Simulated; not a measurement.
**Could Ta5As4 exist in this structure?**

Plane-wave DFT with scalar-relativistic PAW potentials. The crystal relaxes under PBE to I4/m with a = 9.891 Å, c = 3.445 Å, 18.72 Å³/atom. No spin polarisation.

Space group I4/m (No. 87). a = 9.891 Å, b = 9.891 Å, c = 3.445 Å, α = 90.00°, β = 90.00°, γ = 90.00°
```tsv
atom	site	symmetry	x	y	z
Ta	2a	4/m..	0.0000	0.0000	0.0000
Ta	8h	m..	0.3058	0.3684	0.0000
As	8h	m..	0.0521	0.2847	0.0000
```

**Question.** Test it against the elements, against displacements at the zone centre and against strain.

**Answer.**
- Energy over the elements: -0.523 eV/atom (PBE, standard states in the same functional, gases uncorrected)
- Optical modes at Γ: all 24 real, 93 to 257 cm⁻¹ (PBEsol, no gap at this level, so no LO-TO term)
- Least eigenvalue of the elastic tensor: 74 GPa (PBEsol, smearing 0.15 eV on a cell relaxed with it; where the run has no gap this value hangs on mesh and smearing)

It passes all three tests. So it is a local minimum against everything tried and bound against the elements. Modes at other wave vectors, other structures and decomposition into other compounds weren't tested here. The modes and the tensor belong to cells relaxed at their own level (18.07 Å³/atom for the tensor), not to the cell shown; modes and shear constants soften as a cell grows, so the larger cell shown may fail a test that the smaller one passes.

Spin-orbit coupling is left out, which matters for the bands of heavy elements.

Timing: 7 timed runs behind this needed 4.1 s to 35 min of wall time each (median 16 s), on 1 to 4 threads of Intel Xeon 6975P-C (Granite Rapids) or Intel Xeon Platinum 8259CL (Skylake/Cascade Lake), where recorded. For example: PBE cell relaxation (9 atoms), 4.5 min on 2 threads; PBEsol phonon run, 34 min on 4 threads; PBEsol elastic-constant run (9 atoms), 35 min on 4 threads. This isn't a like-for-like benchmark. Some hosts were shared with other jobs. The program was a development build.
